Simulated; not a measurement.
Crystal: GdPd3.

```xyz
4
Lattice="4.0800 0.0000 0.0000 0.0000 4.0800 0.0000 0.0000 0.0000 4.0800" Properties=species:S:1:pos:R:3 pbc="T T T"
Gd    0.0000    0.0000    0.0000
Pd    2.0400    2.0400    0.0000
Pd    2.0400    0.0000    2.0400
Pd    0.0000    2.0400    2.0400
```

Base run:

* Program: an electronic-structure code
* Functional: LDA
* Potentials or basis: all-electron LAPW, scalar-relativistic
* Cutoff: 234 eV (chosen from the basis error)
* Basis error allowed: 0.002 eV/atom
* k mesh: 7 × 7 × 7
* Occupations: fermi-dirac, width 0.05 eV
* Spin: collinear spin, ferromagnetic start
* Starting moments: [7.0, 0.0, 0.0, 0.0] μB

Its results: pressure -5.5 GPa; net moment 7.04 μB per cell; site moments Gd +6.95; Pd +0.01 μB.

Problem. The run is repeated on the same cell with these changes: functional from LDA to PBEsol. What comes out?

Solution. Pressure -0.8 GPa; net moment 7.05 μB per cell; site moments Gd +6.97; Pd +0.01 μB.

PBEsol binds less tightly than LDA, so the same cell stands under more pressure.

Caveats: an open f shell can end in a state above the lowest.

Wall time of the runs with 4 atoms in the input: LDA band structure, 29 s; PBEsol band structure, 30 s. They ran on 4 threads of Arm Neoverse V1. The times give a sense of scale, and aren't a controlled comparison. The hosts were shared, so the times are rough. The program was a development build.
